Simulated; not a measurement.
**AgAu: course of a relaxation**

Method: DFT PBEsol, scalar-relativistic, plane waves, PAW. (420 eV cutoff, 12×12×6 k-mesh, Gaussian smearing of 0.10 eV, no spin polarisation)

What was changed: 3 of 6 Ag sites taken by Au, cell and atoms relaxed.

Spin–orbit coupling is left out, which can shift energies with elements as heavy as these.

Command:

```bash
dft run input.yaml --threads 1 --pin off --max-ram 2560MiB --backend cpu --events-out ev --progress --plain --runs-dir out
```

Input:

```yaml
crystal:
  lattice:
    - [3.2336595159, 0.0, 3.2336595159]
    - [-3.2336595159, -3.2336595159, 0.0]
    - [3.2336595159, -3.2336595159, -3.2336595159]
  atoms:
    - { symbol: Au, position: [0.3333333333, 0.6666666667, 0.8333333333] }
    - { symbol: Ag, position: [0.3333333333, 0.6666666667, 0.3333333333] }
    - { symbol: Au, position: [0.0, 0.0, 0.5] }
    - { symbol: Ag, position: [0.6666666667, 0.3333333333, 0.6666666667] }
    - { symbol: Ag, position: [0.0, 0.0, 0.0] }
    - { symbol: Au, position: [0.6666666667, 0.3333333333, 0.1666666667] }
basis:
  ecutwfc: 420
kpoints:
  mp_grid: { grid: [12, 12, 6] }
hamiltonian:
  xc: pbesol
scf:
  occupations: { method: gaussian, width: 0.1 }
output:
  forces: true
  stress: true
  eigenvalues: true
relax:
  adjacent_minimum: "off"
  f_tol: 0.015
  max_steps: 60
  cell: { stress_tol: 0.15 }
```

F is the free energy. Steps run on the plane waves of an earlier cell, but the last one, and at times one on the way, on a freshly chosen basis, so a repeated geometry can differ a little in energy.

Steps:

| step | F − F(1) (eV) | largest force component (eV/Å) | V (Å³/atom) | P (GPa) |
| --- | --- | --- | --- | --- |
| 1 | 0.0000 | 0.000 | 16.906 | -0.14 |
| 2 | -0.0001 | 0.000 | 16.864 | 0.21 |
| 3 | -0.0001 | 0.000 | 16.891 | -0.01 |
| 4 | -0.0001 | 0.000 | 16.891 | -0.01 |

Relaxed structure:

```yaml
crystal:
  lattice:
    - [3.23321, 0.00000, 3.23321]
    - [-3.23321, -3.23321, 0.00000]
    - [3.23150, -3.23150, -3.23150]
  atoms:
    - { symbol: Au, position: [0.33333, 0.66667, 0.83333] }
    - { symbol: Ag, position: [0.33333, 0.66667, 0.33333] }
    - { symbol: Au, position: [0.00000, 0.00000, 0.50000] }
    - { symbol: Ag, position: [0.66667, 0.33333, 0.66667] }
    - { symbol: Ag, position: [0.00000, 0.00000, 0.00000] }
    - { symbol: Au, position: [0.66667, 0.33333, 0.16667] }
```

It takes space group Pm-3m (No. 221, cubic). Conventional cell: a = 3.233 Å, b = 3.233 Å, c = 3.233 Å, α = 90.00°, β = 90.00°, γ = 90.00°. Au (site symmetry m-3m) has 8 Ag at 2.80 Å as nearest neighbours. Around Ag (site symmetry m-3m) lie 8 Au at 2.80 Å.

The run converged. Time: 2.1 min on 1 thread of Intel(R) Xeon(R) Platinum 8259CL CPU @ 2.50GHz (Skylake/Cascade Lake) (shared host), peak memory 0.79 GiB.